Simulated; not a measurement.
## SnSO₄: field gradients at two levels of theory

Cell: a Materials Project structure (computed, not necessarily an observed phase).

```cif
data_SnSO4
_symmetry_space_group_name_H-M 'Pnma'
_symmetry_Int_Tables_number 62
_cell_length_a 8.8757
_cell_length_b 5.3579
_cell_length_c 7.1782
_cell_angle_alpha 90.000
_cell_angle_beta 90.000
_cell_angle_gamma 90.000
loop_
_atom_site_label
_atom_site_type_symbol
_atom_site_symmetry_multiplicity
_atom_site_Wyckoff_symbol
_atom_site_fract_x
_atom_site_fract_y
_atom_site_fract_z
Sn Sn 4 c 0.2859 0.7500 0.7202
S S 4 c 0.9197 0.7500 0.3242
O9 O 4 c 0.0709 0.7500 0.4004
O13 O 4 c 0.7997 0.7500 0.4696
O17 O 8 d 0.8957 0.9756 0.2065
```

One atom of each set is listed.

First run. The numbers come from a DFT calculation (PBE, plane waves and PAW, scalar-relativistic, 420 eV cutoff, Γ-centred 3×4×3 k-points, Fermi–Dirac smearing 0.02 eV).

```csv
site,V_zz (10²¹ V/m²),η
Sn,-15.47,0.08
S,-2.29,0.57
O9,12.37,0.09
O13,13.68,0.19
O17,13.02,0.29
```

Second run. The same atoms and settings, except that the functional is r2SCAN and the cutoff is 500 eV.

(1) What does the second run give?

Results:

(1) 

| site | V_zz | η | change of V_zz |
| --- | --- | --- | --- |
| Sn | -16.66 | 0.08 | -1.19 |
| S | -2.41 | 0.60 | -0.12 |
| O9 | 12.77 | 0.09 | +0.40 |
| O13 | 14.11 | 0.19 | +0.43 |
| O17 | 13.50 | 0.28 | +0.48 |

The largest change of V_zz is on Sn, from -15.47 to -16.66. In per cent, |V_zz| changes by +8 on Sn, +5 on S, +3 to +4 on O (all sites that start above 0.5). Isomer shifts (Sn against SnO₂, from the density at the nucleus and a line fitted to measured compounds for each functional; the lines scatter by about 0.1 mm/s, so smaller changes between functionals mean little): Sn 4.00 → 3.97 mm/s.

Without spin–orbit coupling (the program notes it for Sn) the gradients can shift by some per cent, and by up to a factor of two, as the program warns.
For the first run: At this cell the PBE pressure is 6 GPa, so with PBE the cell would grow if it were relaxed. The entry's cell may itself be off. The largest force is 1.0 eV/Å, so the atoms aren't at the calculated equilibrium and relaxing them would move these values.
For the second run: The largest force is 0.3 eV/Å, so the atoms aren't at the calculated equilibrium and relaxing them would move these values. With these PAW files V_zz is typically within 2 to 3 % of all-electron values, but misses above 10 % occur on Sn.

Time and hardware: of two timed runs behind this (inputs of 24 atoms), the shorter took 64 s of wall time and the longer 2.1 min, on one thread of Arm Neoverse V1. Launch command: `dft run input.yaml --threads 1 --pin off --max-ram 2560MiB --backend cpu --events-out ev --progress --plain --runs-dir out`. The hosts were shared, so the times are rough. The program was a development build.
